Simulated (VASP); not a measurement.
# SnH (P-3m1) in VASP: notebook

Runs on SnH. Level: PBE. Tasks: single point.

Everything below comes from runs of VASP 6.6.1. Logs are shortened: lines on timing, memory, paths and dates and some standing lists are left out, and cuts for length are marked.

### Step 1. The cell of the first run

The structure is trigonal, space group P-3m1 (No. 164). Conventional cell: a = 3.272 Å, b = 3.272 Å, c = 6.703 Å, α = 90.00°, β = 90.00°, γ = 120.00°. H (site symmetry 3m) is surrounded by 1 Sn at 1.41 Å. Around Sn (site symmetry 3m) lie 1 H at 1.41 Å.

The cell comes from a database or a generator and needn't be the stable form of this composition.

### Step 2. Single point, PBE (C replaced by Sn, lengths x 1.353, strained and moved within the space group)

INCAR reads:

```
PREC = Accurate
ENCUT = 520
EDIFF = 1E-6
ISMEAR = 0
SIGMA = 0.1
LREAL = F
LASPH = T
NELM = 60
ALGO = Normal
ISIF = 2
LWAVE = F
LCHARG = F
GGA = PE
NBANDS = 23
```

KPOINTS reads:

```
Automatic mesh
0
Gamma
  15 15 6
```

POSCAR reads:

```
SnH
1.0
    3.2718538249      0.0000000000      0.0000000000
   -1.6359269124      2.8335085298      0.0000000000
    0.0000000000      0.0000000000      6.7027242381
H Sn
2 2
Direct
    0.3333333300      0.6666666700      0.7846377075
    0.6666666700      0.3333333300      0.2153622925
    0.3333333300      0.6666666700      0.5740145612
    0.6666666700      0.3333333300      0.4259854388
```

Potentials or basis: VASP PAW PBE potentials, release 64 (H, Sn_d).

Command:

```sh
$ cat potpaw_PBE.64/H/POTCAR potpaw_PBE.64/Sn_d/POTCAR > POTCAR
$ mpirun -np 1 vasp_std > vasp.out
```

OUTCAR:

```text
PREC = Accurate
   ENCUT = 520
   EDIFF = 1E-6
   ISMEAR = 0
   LREAL = F
   LASPH = T
   NELM = 60
   ISIF = 2
   GGA = PE

 ion  position               nearest neighbor table
   1  0.333  0.667  0.785-   3 1.41
   2  0.667  0.333  0.215-   4 1.41
   3  0.333  0.667  0.574-   1 1.41   4 2.13   4 2.13   4 2.13
   4  0.667  0.333  0.426-   2 1.41   3 2.13   3 2.13   3 2.13

  LATTYP: Found a hexagonal cell.
 ALAT       =     3.2718538249
 C/A-ratio  =     2.0486013730

  Lattice vectors:

 A1 = (   3.2718538249,   0.0000000000,   0.0000000000)
 A2 = (  -1.6359269124,   2.8335085298,   0.0000000000)
 A3 = (   0.0000000000,   0.0000000000,   6.7027242381)

Analysis of symmetry for initial positions (statically):
=====================================================================
 Subroutine PRICEL returns:
 Original cell was already a primitive cell.

 Routine SETGRP: Setting up the symmetry group for a
 hexagonal supercell.

 Subroutine GETGRP returns: Found 12 space group operations
 (whereof 12 operations were pure point group operations)
 out of a pool of 24 trial point group operations.

The static configuration has the point symmetry D_3d.

Analysis of symmetry for dynamics (positions and initial velocities):
=====================================================================
 Subroutine PRICEL returns:
 Original cell was already a primitive cell.

 Routine SETGRP: Setting up the symmetry group for a
 hexagonal supercell.

 Subroutine GETGRP returns: Found 12 space group operations
 (whereof 12 operations were pure point group operations)
 out of a pool of 24 trial point group operations.

The dynamic configuration has the point symmetry D_3d.

 Subroutine INISYM returns: Found 12 space group operations
 (whereof 12 operations are pure point group operations),
 and found     1 'primitive' translations

----------------------------------------------------------------------------------------

                                     Primitive cell

  volume of cell :      62.1398

  direct lattice vectors                    reciprocal lattice vectors
     3.271853825  0.000000000  0.000000000     0.305637126  0.176459677  0.000000000
    -1.635926912  2.833508530  0.000000000     0.000000000  0.352919354  0.000000000
     0.000000000  0.000000000  6.702724238     0.000000000  0.000000000  0.149193069

  length of vectors
     3.271853825  3.271853825  6.702724238     0.352919354  0.352919354  0.149193069

  position of ions in fractional coordinates (direct lattice)
     0.333333330  0.666666670  0.784637707
     0.666666670  0.333333330  0.215362292
     0.333333330  0.666666670  0.574014561
     0.666666670  0.333333330  0.425985439

  ion indices of the primitive-cell ions
   primitive index   ion index
                 1           1
                 2           2
                 3           3
                 4           4

----------------------------------------------------------------------------------------

 KPOINTS: Automatic mesh

Automatic generation of k-mesh.
 Grid dimensions read from file:
 generate k-points for:   15   15    6

 Generating k-lattice:

  Cartesian coordinates                     Fractional coordinates (reciprocal lattice)
     0.020375808  0.011763978  0.000000000     0.066666667  0.000000000  0.000000000
     0.000000000  0.023527957  0.000000000     0.000000000  0.066666667  0.000000000
     0.000000000  0.000000000  0.024865512     0.000000000  0.000000000  0.166666667

  Length of vectors
     0.023527957  0.023527957  0.024865512

  Shift w.r.t. Gamma in fractional coordinates (k-lattice)
     0.000000000  0.000000000  0.000000000

 Subroutine IBZKPT returns following result:
 ===========================================

 Found    146 irreducible k-points:

 Following reciprocal coordinates:
            Coordinates               Weight
  0.000000  0.000000  0.000000      1.000000
  0.066667  0.000000  0.000000      6.000000
  0.133333  0.000000  0.000000      6.000000
  0.200000  0.000000  0.000000      6.000000
  0.266667  0.000000  0.000000      6.000000
  0.333333  0.000000  0.000000      6.000000
[... 16 lines left out ...]
  0.333333  0.200000  0.000000     12.000000
  0.400000  0.200000  0.000000      6.000000
 [... further k-points ...]
   k-points           NKPTS =    146   k-points in BZ     NKDIM =    146   number of bands    NBANDS=     23
   number of dos      NEDOS =    301   number of ions     NIONS =      4
   total plane-waves  NPLWV =  28800
   dimension x,y,z NGX =    24 NGY =   24 NGZ =   50
   dimension x,y,z NGXF=    48 NGYF=   48 NGZF=  100
   ions per type =               2   2
   NGX,Y,Z   is equivalent  to a cutoff of  12.19, 12.19, 12.40 a.u.
   NGXF,Y,Z  is equivalent  to a cutoff of  24.39, 24.39, 24.80 a.u.
 SYSTEM =  unknown system
   PREC   = accura    normal or accurate (medium, high low for compatibility)
   ISTART =      0    job   : 0-new  1-cont  2-samecut
   ICHARG =      2    charge: 1-file 2-atom 10-const
   ISPIN  =      1    spin polarized calculation?
   LNONCOLLINEAR =      F non collinear calculations
   LSORBIT =      F    spin-orbit coupling
   LASPH  =      T    aspherical Exc in radial PAW
   ENCUT  =  520.0 eV  38.22 Ry    6.18 a.u.   6.08  6.08 12.46*2*pi/ulx,y,z
   NELM   =     60;   NELMIN=  2; NELMDL= -5     # of ELM steps
   EDIFF  = 0.1E-05   stopping-criterion for ELM
   LREAL  =      F    real-space projection
   EDIFFG = 0.1E-04   stopping-criterion for IOM
   NSW    =      0    number of steps for IOM
   IBRION =     -1    ionic relax: 0-MD 1-quasi-New 2-CG
   NFREE  =      0    steps in history (QN), initial steepest desc. (CG)
   ISIF   =      2    stress and relaxation
   ISYM   =      2    0-nonsym 1-usesym 2-fastsym
   POTIM  = 0.5000    time-step for ionic-motion
   TEBEG  =    0.0;   TEEND  =   0.0 temperature during run
   PSTRESS=    0.0 pullay stress
   NELECT =      30.0000    total number of electrons
   NUPDOWN=      -1.0000    fix difference up-down
   EMIN   =  10.00;   EMAX   =-10.00  energy-range for DOS
   EFERMI =   0.00;   METHOD = LEGACY
   ISMEAR =     0;   SIGMA  =   0.10  broadening in eV -4-tet -1-fermi 0-gaus
   EFERMI_NEDOS =   21; number of points for ismear=-14 and -15
   IALGO  =     38    algorithm
   IMIX   =      4    mixing-type and parameters
     AMIX     =   0.40;   BMIX     =  1.00
     AMIX_MAG =   1.60;   BMIX_MAG =  1.00
  volume/ion in A,a.u.               =      15.53       104.83
  Fermi-wavevector in a.u.,A,eV,Ry     =   1.284277  2.426931 22.441001  1.649367
  Thomas-Fermi vector in A             =   2.416480
   LORBIT       =      0    0 simple, 1 ext, 2 COOP (PROOUT), +10 PAW based schemes
   GGA     = PE    functional components
   LHFCALC =     F    Hartree Fock is set to
   AEXX    =    0.0000 exact exchange contribution
   IVDW    =     0    specifies the selected vdW correction
   LEPSILON=     F    determine dielectric tensor
   LRPA    =     F    only Hartree local field effects (RPA)
 non-spin polarized calculation
 Gauss-broadening in eV      SIGMA  =   0.10
  energy-cutoff  :      520.00
  volume of cell :       62.14
 maximum number of plane-waves:      1698
   NGX = 13   NGY = 13   NGZ = 25

 number of electron      30.0000001 magnetization

 Free energy of the ion-electron system (eV)
  ---------------------------------------------------
  ext. energy  EPLUGINS =         0.00000000
  ---------------------------------------------------
  free energy    TOTEN  =         1.32782648 eV

  energy without entropy =        1.33827406  energy(sigma->0) =        1.33305027

 E-fermi :   9.1161     XC(G=0):  -8.9692

 val. band max:        9.0967959970   @ k =   0.4000   0.0667   0.0000
 cond. band min:       9.1230618351   @ k =   0.4000   0.1333   0.0000
 fundamental gap:      0.0262658380
 Fermi energy:         9.1161328272

 k-point     1 :       0.0000    0.0000    0.0000
  band No.  band energies     occupation
      1     -17.6575      2.00000
      2     -17.6575      2.00000
      3     -16.8923      2.00000
      4     -16.8923      2.00000
      5     -16.7891      2.00000
      6     -15.6632      2.00000
[... 15 lines left out ...]
     22      16.2297      0.00000
     23      17.3076      0.00000

 k-point     2 :       0.0667    0.0000    0.0000
  band No.  band energies     occupation
      1     -17.6540      2.00000
      2     -17.6440      2.00000
      3     -16.8931      2.00000
      4     -16.8618      2.00000
      5     -16.7709      2.00000
      6     -15.6675      2.00000
[... 15 lines left out ...]
     22      16.5171      0.00000
     23      17.0126      0.00000

 k-point     3 :       0.1333    0.0000    0.0000
  band No.  band energies     occupation
      1     -17.6426      2.00000
      2     -17.6019      2.00000
      3     -16.9108      2.00000
      4     -16.7743      2.00000
      5     -16.7013      2.00000
      6     -15.6875      2.00000
[... 15 lines left out ...]
     22      16.9677      0.00000
     23      17.4512      0.00000

 k-point     4 :       0.2000    0.0000    0.0000
  band No.  band energies     occupation
      1     -17.6220      2.00000
      2     -17.5274      2.00000
      3     -16.9467      2.00000
      4     -16.6396      2.00000
      5     -16.5809      2.00000
      6     -15.7400      2.00000
[... 15 lines left out ...]
     22      17.1216      0.00000
     23      18.1050      0.00000

 k-point     5 :       0.2667    0.0000    0.0000
  band No.  band energies     occupation
      1     -17.5940      2.00000
      2     -17.4173      2.00000
      3     -16.9888      2.00000
      4     -16.4697      2.00000
      5     -16.4316      2.00000
      6     -15.8344      2.00000
[... 15 lines left out ...]
     22      16.3552      0.00000
     23      18.0968      0.00000

 k-point     6 :       0.3333    0.0000    0.0000
  band No.  band energies     occupation
      1     -17.5633      2.00000
      2     -17.2715      2.00000
      3     -17.0276      2.00000
      4     -16.3144      2.00000
      5     -16.2766      2.00000
      6     -15.9225      2.00000
[... 15 lines left out ...]
     22      15.9111      0.00000
     23      17.8118      0.00000

 k-point     7 :       0.4000    0.0000    0.0000
  band No.  band energies     occupation
      1     -17.5370      2.00000
      2     -17.0987      2.00000
      3     -17.0554      2.00000
      4     -16.3763      2.00000
      5     -16.0723      2.00000
      6     -15.8462      2.00000
[... 353 lines left out ...]
     22      17.1687      0.00000
     23      17.5350      0.00000

 k-point    21 :       0.2000    0.2000    0.0000
  band No.  band energies     occupation
      1     -17.6061      2.00000
      2     -17.2198      2.00000
      3     -16.7559      2.00000
      4     -16.6863      2.00000
      5     -16.0361      2.00000
      6     -16.0017      2.00000
[... 15 lines left out ...]
     22      15.7749      0.00000
     23      16.9310      0.00000

 k-point    22 :       0.2667    0.2000    0.0000
  band No.  band energies     occupation
      1     -17.5936      2.00000
      2     -17.0818      2.00000
      3     -16.7534      2.00000
      4     -16.5522      2.00000
      5     -16.1749      2.00000
      6     -15.7989      2.00000
[... 15 lines left out ...]
     22      16.4347      0.00000
     23      18.1839      0.00000

 k-point    23 :       0.3333    0.2000    0.0000
  band No.  band energies     occupation
      1     -17.5814      2.00000
      2     -16.9620      2.00000
      3     -16.7370      2.00000
      4     -16.5199      2.00000
      5     -16.1564      2.00000
      6     -15.6895      2.00000
[... 15 lines left out ...]
     22      17.1432      0.00000
     23      18.0805      0.00000

 k-point    24 :       0.4000    0.2000    0.0000
  band No.  band energies     occupation
      1     -17.5763      2.00000
      2     -16.9157      2.00000
      3     -16.6590      2.00000
      4     -16.6271      2.00000
      5     -15.9722      2.00000
      6     -15.8977      2.00000
[... 15 lines left out ...]
     22      17.1311      0.00000
     23      18.1404      0.00000

 [... further k-points ...]

------------------------ aborting loop because EDIFF is reached ----------------------------------------

  FORCE on cell =-STRESS in cart. coord.  units (eV):
  Direction    XX          YY          ZZ          XY          YZ          ZX
  --------------------------------------------------------------------------------------
  -------------------------------------------------------------------------------------
  Total       48.4940840     48.4940840     40.5606219      0.0000000     -0.0000000     -0.0000000
  in kB     1250.3441700   1250.3441699   1045.7922490      0.0000000     -0.0000000     -0.0000000
  external PRESSURE =    1182.1601963 kB  Pullay stress =       0.0000000 kB

 VOLUME and BASIS-vectors are now :
 -----------------------------------------------------------------------------
  energy-cutoff  :      520.00
  volume of cell :       62.14
      direct lattice vectors                 reciprocal lattice vectors
     3.271853825  0.000000000  0.000000000     0.305637126  0.176459677  0.000000000
    -1.635926912  2.833508530  0.000000000     0.000000000  0.352919354  0.000000000
     0.000000000  0.000000000  6.702724238     0.000000000  0.000000000  0.149193069

 POSITION                                       TOTAL-FORCE (eV/Angst)
 -----------------------------------------------------------------------------------
     -0.00000      1.88901      5.25921        -0.000000      0.000000      7.432742
      1.63593      0.94450      1.44351        -0.000000      0.000000     -7.432742
     -0.00000      1.88901      3.84746        -0.000000      0.000000     12.381013
      1.63593      0.94450      2.85526         0.000000      0.000000    -12.381013
 -----------------------------------------------------------------------------------
    total drift:                               -0.000000     -0.000000     -0.000000

  FREE ENERGIE OF THE ION-ELECTRON SYSTEM (eV)
  ---------------------------------------------------
  free  energy   TOTEN  =         1.3278264841 eV

  energy  without entropy=        1.3382740601  energy(sigma->0) =        1.33305027
```

Run time: 98 s. Hardware: 1 thread of AMD EPYC 9R45 (Zen 5), shared host; peak memory 0.27 GiB.

What came out:

- Free energy: 1.3278 eV
- Pressure: 118.2 GPa
- Largest force: 12.381 eV/Å
- Band gap on the k mesh: none (metal or under the smearing width)

Forces on the atoms (eV/Å):
```
H     0.000   0.000   7.433
H     0.000   0.000  -7.433
Sn    0.000   0.000  12.381
Sn    0.000   0.000 -12.381
```

Stress tensor (GPa, compression positive):
```
125.03   0.00   0.00
  0.00 125.03   0.00
  0.00   0.00 104.58
```

Levels at points of the mesh, in eV from the Fermi level:
```csv
k point,band 11,band 12,band 13,band 14,band 15,band 16,band 17,band 18,band 19,band 20
"(0.00, 0.00, 0.00)",-17.86,-11.38,-7.01,1.36,1.44,1.44,2.80,4.75,4.75,5.37
"(0.00, 0.00, 0.50)",-17.85,-11.54,-6.42,-0.59,1.44,1.44,4.10,4.75,4.75,5.38
```

Caveat: the cell as given lies far from equilibrium; so large a pressure means that the cell lies far from this level's equilibrium, or that cutoff or potentials fall short; forces of over 1 eV/Å show positions far from the minimum, so gaps and moduli don't describe the material at rest.

(Continued in part 2 of 2.)
